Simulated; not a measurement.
Ti: the effect of target pressure

Ti:

```
Ti
1.0
     0.00000    2.03000    2.03000
     2.03000    0.00000    2.03000
     2.03000    2.03000    0.00000
Ti
1
Direct
  0.00000 0.00000 0.00000
```

This isn't the form of Ti at room conditions, which is hcp.

Alike in all runs:

```yaml
Program: an electronic-structure code
Task: relaxation of cell and atoms
Functional: PBEsol
Potentials_or_basis: all-electron LAPW, scalar-relativistic
Basis_error_allowed: 0.001 eV/atom
k_mesh: 11 × 11 × 11
Occupations: fermi-dirac, width 0.05 eV
Spin: no spin polarisation
```

Each run relaxes the cell or the atoms first.

```tsv
target pressure	relaxed volume (Å³/atom)
0 GPa	16.65
5 GPa	15.99
10 GPa	15.42
20 GPa	?
30 GPa	13.79
```

Q: What does the run with target pressure 20 GPa give?

A: Relaxed volume 14.52 Å³/atom.

Worked out: In Murnaghan's law V^(-B') rises as a straight line in P. The other rows fit best with B' = 3.3, V0 = 16.65 Å³/atom and B0 = 115 GPa, which gives 14.51 Å³/atom at 20 GPa, against the run's 14.52.

Caveats: the volume moved by over 15 % (some runs).

Cost: 5 timed runs behind this (PBEsol cell relaxation) needed 7.9 to 12 s of wall time each (median 10 s), on one thread of Arm Neoverse V1. The hosts were shared, so the times are rough. The program was a development build.
